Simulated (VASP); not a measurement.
# Find the fault: GaN, molecular dynamics at constant pressure

GaN, F-43m (no. 216), 16 atoms in the cell. PBE, molecular dynamics; PAW potentials Ga, N (PBE set).

VASP stops with «Orbital orthonormalization failed in the inversion of matrix LAPACK: Routine ZPOTRF failed! kpoint: 1 spin: 1 Possible solutions for this issue are: - Please check whether the atoms are too close to each other. - Decreasing POTIM might help during relaxations or MDs. - Deleting CHGCAR or WAVECAR if incompatible with the structure. - Try calculating without symmetrizing (ISYM = 0 or ISYM = -1). ---».

The input:

INCAR:
```
SYSTEM = GaN
  ALGO = Normal
  EDIFF = 1E-5
  ENCUT = 520
  GGA = PE
  IBRION = 0
  ISIF = 3
  ISMEAR = 0
  ISYM = 0
  KPAR = 4
  LANGEVIN_GAMMA = 10 10
  LANGEVIN_GAMMA_L = 10
  LASPH = .TRUE.
  LCHARG = .FALSE.
  LREAL = Auto
  LWAVE = .FALSE.
  MDALGO = 3
  NCORE = 2
  NELM = 60
  NELMIN = 4
  NSW = 100
  PMASS = 0.05
  POTIM = 1.0
  PREC = Normal
  PSTRESS = 100
  RANDOM_SEED = 513165 0 0
  SIGMA = 0.05
  TEBEG = 300
  TEEND = 300
```

KPOINTS:
```
Automatic mesh
0
Monkhorst-Pack
  2 2 2
  0 0 0
```

POSCAR:
```
GaN
1.0
    0.0000000000      4.5070012150      4.5070012150
    4.5070012150      0.0000000000      4.5070012150
    4.5070012150      4.5070012150      0.0000000000
Ga N
8 8
Direct
    0.0000000000      0.0000000000      0.0000000000
    0.0000000000      0.0000000000      0.5000000000
    0.0000000000      0.5000000000      0.0000000000
    0.0000000000      0.5000000000      0.5000000000
    0.5000000000      0.0000000000      0.0000000000
    0.5000000000      0.0000000000      0.5000000000
    0.5000000000      0.5000000000      0.0000000000
    0.5000000000      0.5000000000      0.5000000000
    0.1250000000      0.1250000000      0.1250000000
    0.1250000000      0.1250000000      0.6250000000
    0.1250000000      0.6250000000      0.1250000000
    0.1250000000      0.6250000000      0.6250000000
    0.6250000000      0.1250000000      0.1250000000
    0.6250000000      0.1250000000      0.6250000000
    0.6250000000      0.6250000000      0.1250000000
    0.6250000000      0.6250000000      0.6250000000
```

Commands:
```
cat potpaw_PBE.64/Ga/POTCAR potpaw_PBE.64/N/POTCAR > POTCAR
mpirun -np 8 vasp_std > vasp.out
```

## Answer

Cause: lattice mass far too small. PMASS is the cell's mass. A very light cell swings wildly.

Changes that mend it:
```
- PMASS = 0.05
+ PMASS = 100
```

Time and hardware: 3 timed runs behind this (inputs of 16 atoms; 1 unconverged or failed) lasted 55 s to 80 min of wall time each, on 8 MPI ranks of Intel Xeon 6975P-C (Granite Rapids). For example: PBE relaxation, 80 min. The hosts were shared with other jobs.
